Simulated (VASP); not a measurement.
# TiSe2 (P-3m1) in VASP: settings compared, part 2 of 2

VASP 6.6.1. The steps go on from the part before.

## 4. Relaxation of cell and atoms, revPBE+D3(BJ)

The COD entry that gives the cell may itself be a prediction, so a difference from it is no test against experiment.

INCAR reads:

```
SYSTEM = TiSe2
PREC = Accurate ; ENCUT = 600
EDIFF = 1E-7 ; ISMEAR = -1
SIGMA = 0.05 ; LREAL = .FALSE.
LASPH = .TRUE. ; NELM = 80
ALGO = Fast ; ISIF = 3
LWAVE = .FALSE. ; LCHARG = .FALSE.
GGA = RE ; IVDW = 12
IBRION = 2 ; NSW = 60
EDIFFG = -0.01
```

KPOINTS reads:

```
Automatic mesh
0
G
  9 9 5
  0 0 0
```

POSCAR reads:

```
TiSe2
1.0
    3.5360000000      0.0000000000      0.0000000000
   -1.7680000000      3.0622658278      0.0000000000
    0.0000000000      0.0000000000      6.0040000000
Se Ti
2 1
Direct
    0.6666666667      0.3333333333      0.7448000000
    0.3333333333      0.6666666667      0.2552000000
    0.0000000000      0.0000000000      0.0000000000
```

Potentials or basis: VASP PAW PBE potentials, release 64 (Se, Ti_sv).

On the command line:

```sh
$ cat potpaw_PBE.64/Se/POTCAR potpaw_PBE.64/Ti_sv/POTCAR > POTCAR
$ mpirun -np 1 vasp_std > vasp.out
```

OUTCAR:

```text
SYSTEM = TiSe2
   PREC = Accurate
   ENCUT = 600
   EDIFF = 1E-7
   ISMEAR = -1
   LREAL = .FALSE.
   LASPH = .TRUE.
   NELM = 80
   ISIF = 3
   GGA = RE
   IVDW = 12
   IBRION = 2
   NSW = 60
   EDIFFG = -0.01
 IVDW          = 12

 ion  position               nearest neighbor table
   1  0.667  0.333  0.745-   3 2.55   3 2.55   3 2.55
   2  0.333  0.667  0.255-   3 2.55   3 2.55   3 2.55
   3  0.000  0.000  0.000-   1 2.55   2 2.55   1 2.55   2 2.55   1 2.55   2 2.55

  LATTYP: Found a hexagonal cell.
 ALAT       =     3.5360000000
 C/A-ratio  =     1.6979638009

  Lattice vectors:

 A1 = (   3.5360000000,   0.0000000000,   0.0000000000)
 A2 = (  -1.7680000000,   3.0622658278,   0.0000000000)
 A3 = (   0.0000000000,   0.0000000000,   6.0040000000)

Analysis of symmetry for initial positions (statically):
=====================================================================
 Subroutine PRICEL returns:
 Original cell was already a primitive cell.

 Routine SETGRP: Setting up the symmetry group for a
 hexagonal supercell.

 Subroutine GETGRP returns: Found 12 space group operations
 (whereof 12 operations were pure point group operations)
 out of a pool of 24 trial point group operations.

The static configuration has the point symmetry D_3d.

Analysis of symmetry for dynamics (positions and initial velocities):
=====================================================================
 Subroutine PRICEL returns:
 Original cell was already a primitive cell.

 Routine SETGRP: Setting up the symmetry group for a
 hexagonal supercell.

 Subroutine GETGRP returns: Found 12 space group operations
 (whereof 12 operations were pure point group operations)
 out of a pool of 24 trial point group operations.

The dynamic configuration has the point symmetry D_3d.

 Subroutine INISYM returns: Found 12 space group operations
 (whereof 12 operations are pure point group operations),
 and found     1 'primitive' translations

----------------------------------------------------------------------------------------

                                     Primitive cell

  volume of cell :      65.0123

  direct lattice vectors                    reciprocal lattice vectors
     3.536000000  0.000000000  0.000000000     0.282805430  0.163277791  0.000000000
    -1.768000000  3.062265828  0.000000000     0.000000000  0.326555582  0.000000000
     0.000000000  0.000000000  6.004000000     0.000000000  0.000000000  0.166555630

  length of vectors
     3.536000000  3.536000000  6.004000000     0.326555582  0.326555582  0.166555630

  position of ions in fractional coordinates (direct lattice)
     0.666666667  0.333333333  0.744800000
     0.333333333  0.666666667  0.255200000
     0.000000000  0.000000000  0.000000000

  ion indices of the primitive-cell ions
   primitive index   ion index
                 1           1
                 2           2
                 3           3

----------------------------------------------------------------------------------------

 KPOINTS: Automatic mesh

Automatic generation of k-mesh.
 Grid dimensions read from file:
 generate k-points for:    9    9    5

 Generating k-lattice:

  Cartesian coordinates                     Fractional coordinates (reciprocal lattice)
     0.031422826  0.018141977  0.000000000     0.111111111  0.000000000  0.000000000
     0.000000000  0.036283954  0.000000000     0.000000000  0.111111111  0.000000000
     0.000000000  0.000000000  0.033311126     0.000000000  0.000000000  0.200000000

  Length of vectors
     0.036283954  0.036283954  0.033311126

  Shift w.r.t. Gamma in fractional coordinates (k-lattice)
     0.000000000  0.000000000  0.000000000

 Subroutine IBZKPT returns following result:
 ===========================================

 Found     50 irreducible k-points:

 Following reciprocal coordinates:
            Coordinates               Weight
  0.000000  0.000000  0.000000      1.000000
  0.111111 -0.000000  0.000000      6.000000
  0.222222  0.000000  0.000000      6.000000
  0.333333 -0.000000  0.000000      6.000000
  0.444444  0.000000  0.000000      6.000000
  0.111111  0.111111  0.000000      6.000000
[... 16 lines left out ...]
  0.222222  0.111111  0.200000     12.000000
 -0.111111  0.333333  0.200000     12.000000
 [... further k-points ...]
   k-points           NKPTS =     50   k-points in BZ     NKDIM =     50   number of bands    NBANDS=     16
   number of dos      NEDOS =    301   number of ions     NIONS =      3
   total plane-waves  NPLWV =  37632
   dimension x,y,z NGX =    28 NGY =   28 NGZ =   48
   dimension x,y,z NGXF=    56 NGYF=   56 NGZF=   96
   ions per type =               2   1
   NGX,Y,Z   is equivalent  to a cutoff of  13.16, 13.16, 13.29 a.u.
   NGXF,Y,Z  is equivalent  to a cutoff of  26.33, 26.33, 26.58 a.u.
 SYSTEM =  TiSe2
   PREC   = accura    normal or accurate (medium, high low for compatibility)
   ISTART =      0    job   : 0-new  1-cont  2-samecut
   ICHARG =      2    charge: 1-file 2-atom 10-const
   ISPIN  =      1    spin polarized calculation?
   LNONCOLLINEAR =      F non collinear calculations
   LSORBIT =      F    spin-orbit coupling
   LASPH  =      T    aspherical Exc in radial PAW
   ENCUT  =  600.0 eV  44.10 Ry    6.64 a.u.   7.06  7.06 11.99*2*pi/ulx,y,z
   NELM   =     80;   NELMIN=  2; NELMDL= -5     # of ELM steps
   EDIFF  = 0.1E-06   stopping-criterion for ELM
   LREAL  =      F    real-space projection
   EDIFFG = -.1E-01   stopping-criterion for IOM
   NSW    =     60    number of steps for IOM
   IBRION =      2    ionic relax: 0-MD 1-quasi-New 2-CG
   NFREE  =      1    steps in history (QN), initial steepest desc. (CG)
   ISIF   =      3    stress and relaxation
   ISYM   =      2    0-nonsym 1-usesym 2-fastsym
   POTIM  = 0.5000    time-step for ionic-motion
   TEBEG  =    0.0;   TEEND  =   0.0 temperature during run
   PSTRESS=    0.0 pullay stress
   NELECT =      24.0000    total number of electrons
   NUPDOWN=      -1.0000    fix difference up-down
   EMIN   =  10.00;   EMAX   =-10.00  energy-range for DOS
   EFERMI =   0.00;   METHOD = LEGACY
   ISMEAR =    -1;   SIGMA  =   0.05  broadening in eV -4-tet -1-fermi 0-gaus
   EFERMI_NEDOS =   21; number of points for ismear=-14 and -15
   IALGO  =     68    algorithm
   IMIX   =      4    mixing-type and parameters
     AMIX     =   0.40;   BMIX     =  1.00
     AMIX_MAG =   1.60;   BMIX_MAG =  1.00
  volume/ion in A,a.u.               =      21.67       146.24
  Fermi-wavevector in a.u.,A,eV,Ry     =   1.174393  2.219280 18.765127  1.379198
  Thomas-Fermi vector in A             =   2.310790
   LORBIT       =      0    0 simple, 1 ext, 2 COOP (PROOUT), +10 PAW based schemes
   GGA     = RE    functional components
   LHFCALC =     F    Hartree Fock is set to
   AEXX    =    0.0000 exact exchange contribution
   IVDW    =    12    specifies the selected vdW correction
   LEPSILON=     F    determine dielectric tensor
   LRPA    =     F    only Hartree local field effects (RPA)
 conjugate gradient relaxation of ions
 non-spin polarized calculation
 RMM-DIIS sequential band-by-band and
  energy-cutoff  :      600.00
  volume of cell :       65.01
 maximum number of plane-waves:      2193
   NGX = 15   NGY = 15   NGZ = 23

--------------------------------------- Ionic step        1  -------------------------------------------

 number of electron      24.0000001 magnetization

 Free energy of the ion-electron system (eV)
  ---------------------------------------------------
  ext. energy  EPLUGINS =         0.00000000
  ---------------------------------------------------
  free energy    TOTEN  =       -17.21361895 eV

  energy without entropy =      -17.20715448  energy(sigma->0) =      -17.21038672

 E-fermi :   4.8871     XC(G=0):  -9.8927

 val. band max:        4.8610167429   @ k =   0.4444   0.0000   0.4000
 cond. band min:       4.9117337248   @ k =   0.0000   0.4444   0.2000
 fundamental gap:      0.0507169819
 Fermi energy:         4.8870742822

 k-point     1 :       0.0000    0.0000    0.0000
  band No.  band energies     occupation
      1     -52.8517      2.00000
      2     -29.0239      2.00000
      3     -29.0158      2.00000
      4     -29.0158      2.00000
      5      -9.0691      2.00000
      6      -7.6418      2.00000
[... 8 lines left out ...]
     15       5.5533      0.00000
     16       8.1811      0.00000
[... 553 lines left out ...]
  FREE ENERGIE OF THE ION-ELECTRON SYSTEM (eV)
  ---------------------------------------------------
  free  energy   TOTEN  =       -19.7039153457 eV

  energy  without entropy=      -19.6978190087  energy(sigma->0) =      -19.70086718

[... ionic steps 4 to 11 ...]

--------------------------------------- Ionic step       12  -------------------------------------------

 number of electron      24.0000003 magnetization

------------------------ aborting loop because EDIFF is reached ----------------------------------------

 Edisp (eV)   -2.71908

 E8    (eV) :    -1.9013
[... 71 lines left out ...]
  energy  without entropy=      -19.7433039955  energy(sigma->0) =      -19.74694505

--------------------------------------- Ionic step       14  -------------------------------------------

 number of electron      24.0000003 magnetization

 Free energy of the ion-electron system (eV)
  ---------------------------------------------------
  ext. energy  EPLUGINS =         0.00000000
  ---------------------------------------------------
  free energy    TOTEN  =       -17.03239042 eV

  energy without entropy =      -17.02510662  energy(sigma->0) =      -17.02874852

 E-fermi :   5.8880     XC(G=0): -10.4427

 val. band max:        5.8864204805   @ k =   0.0000   0.4444   0.2000
 cond. band min:       5.9022277433   @ k =   0.0000   0.3333   0.2000
 fundamental gap:      0.0158072628
 Fermi energy:         5.8879825553

 k-point     1 :       0.0000    0.0000    0.0000
  band No.  band energies     occupation
      1     -51.6428      2.00000
      2     -27.8325      2.00000
      3     -27.8132      2.00000
      4     -27.8132      2.00000
      5      -8.5091      2.00000
      6      -6.6770      2.00000
[... 8 lines left out ...]
     15       6.5935      0.00000
     16       9.1733      0.00000
[... 471 lines left out ...]
  FREE ENERGIE OF THE ION-ELECTRON SYSTEM (eV)
  ---------------------------------------------------
  free  energy   TOTEN  =       -19.7506137618 eV

  energy  without entropy=      -19.7433299676  energy(sigma->0) =      -19.74697186

 reached required accuracy - stopping structural energy minimisation
```

OSZICAR:

```text
N       E                     dE             d eps       ncg     rms          rms(c)
DAV:   1     0.213587315140E+03    0.21359E+03   -0.12608E+04  1600   0.163E+03
DAV:   2     0.189144939998E+01   -0.21170E+03   -0.20949E+03  1760   0.390E+02
[... 293 lines left out ...]
DAV:   1    -0.170324277289E+02   -0.85079E-03   -0.32159E-03  1616   0.548E-01    0.512E-02
RMM:   2    -0.170324232395E+02    0.44894E-05   -0.33796E-04  1923   0.168E-01    0.398E-02
RMM:   3    -0.170323921623E+02    0.31077E-04   -0.59243E-05  1878   0.874E-02    0.149E-02
RMM:   4    -0.170323899502E+02    0.22120E-05   -0.22249E-05  1986   0.330E-02    0.510E-03
RMM:   5    -0.170323901824E+02   -0.23217E-06   -0.71830E-06  2146   0.168E-02    0.306E-03
RMM:   6    -0.170323903613E+02   -0.17895E-06   -0.26294E-06  1921   0.949E-03    0.163E-03
RMM:   7    -0.170323904188E+02   -0.57423E-07   -0.87285E-07  1524   0.602E-03
  14 F= -.19750614E+02 E0= -.19746972E+02  d E =-.276669E-04
```

CONTCAR:

```text
TiSe2
   1.00000000000000
     3.4529204089398258    0.0000000000000000    0.0000000000000000
    -1.7264602044699129    2.9903167914045405    0.0000000000000000
    -0.0000000000000000    0.0000000000000000    5.7260168683158827
  Se              Ti
     2     1
Direct
     0.6666666667000030    0.3333333332999970    0.7277108703092081
     0.3333333332999970    0.6666666667000030    0.2722891296907922
     1.0000000000000000    0.0000000000000000    0.0000000000000000

  0.00000000E+00  0.00000000E+00  0.00000000E+00
  0.00000000E+00  0.00000000E+00  0.00000000E+00
  0.00000000E+00  0.00000000E+00  0.00000000E+00
```

It took 9.6 min on 1 thread of Intel Xeon 6975P-C (Granite Rapids), shared host; peak memory 0.25 GiB.

Results:

| Quantity | Value |
| --- | --- |
| Free energy | -19.7506 eV |
| Relaxed volume | 19.71 Å³/atom |
| Relaxed cell | a = 3.453 Å, b = 3.453 Å, c = 5.726 Å, α = 90.00°, β = 90.00°, γ = 120.00° |
| Space group after relaxing (to 0.05 Å) | P-3m1 (No. 164) |
| Energy gained by relaxing | 24.8 meV/atom |
| Ionic steps | 14 |
| Pressure after relaxing | 0.0 GPa |
| Largest force after relaxing | 0.007 eV/Å |
| Band gap on the k mesh | none (metal or under the smearing width) |
| Dispersion energy per atom | -0.906 eV |

Forces on the atoms (eV/Å):
```
Se   0.000  0.000  0.007
Se   0.000  0.000 -0.007
Ti   0.000  0.000  0.000
```

The path:
```
step  energy change (eV)  largest force (eV/Å)  pressure (GPa)  volume (Å³)
   1              0.0000                0.1697           -2.85        65.01
   2             -0.0256                0.6433            1.47        61.45
   3             -0.0278                0.5351            0.43        62.21
   4             -0.0492                0.3052            0.15        61.31
   5             -0.0572                0.0354           -0.18        60.23
   6             -0.0685                0.0183            0.07        59.50
   7             -0.0734                0.0110            0.43        58.73
   8             -0.0734                0.0143            0.47        58.67
   9             -0.0737                0.0992           -0.57        59.37
  10             -0.0742                0.0631           -0.17        59.07
  11             -0.0744                0.0076            0.07        59.12
  12             -0.0745                0.0146            0.01        59.11
  13             -0.0745                0.0117            0.01        59.11
  14             -0.0745                0.0069            0.03        59.12
```

Final structure:
```
Se Ti
1.0
     3.45292    0.00000    0.00000
    -1.72646    2.99032    0.00000
     0.00000    0.00000    5.72602
Se Ti
2 1
Direct
  0.66667 0.33333 0.72771
  0.33333 0.66667 0.27229
  0.00000 0.00000 0.00000
```

Caveat: the PAW data sets were made with another functional, which shifts forces and pressure a little.

## 5. For comparison

An earlier run on the cell as given: functional PBE; potentials or basis VASP PAW PBE potentials, release 64 (Se, Ti_sv); cutoff 520 eV; k mesh 9 × 9 × 5; occupations fermi-dirac, width 0.05 eV; no spin polarisation.

- Pressure: 1.6 GPa
- Largest force: 0.089 eV/Å
- Band gap on the k mesh: none (metal or under the smearing width)

## 6. Summary

| task | level | cell | cutoff (eV) | gap on the mesh (eV) | pressure (GPa) | relaxed volume (Å³/atom) | largest force (eV/Å) |
| --- | --- | --- | --- | --- | --- | --- | --- |
| relaxation of cell and atoms | RPBE+D4 | relaxed | 600 | none | 0.0 | 20.48 | - |
| relaxation of cell and atoms | revPBE+D3 | relaxed | 600 | none | 0.0 | 22.05 | - |
| relaxation of cell and atoms | revPBE+D3(BJ) | relaxed | 600 | none | 0.0 | 19.71 | 0.01 |
| single point | PBE | as given | 520 | none | 1.6 | - | 0.09 |

Alike in all rows: potentials or basis VASP PAW PBE potentials, release 64 (Se, Ti_sv); no spin polarisation; k mesh 9 × 9 × 5; smearing fermi-dirac 0.05 eV.

Caveats: the PAW data sets were made with another functional, which shifts forces and pressure a little (some runs); this functional lacks dispersion, which binds the layers, so the pressure and a relaxed spacing across them are unreliable (some runs).

Absolute energies hang on the potentials; compare differences alone.
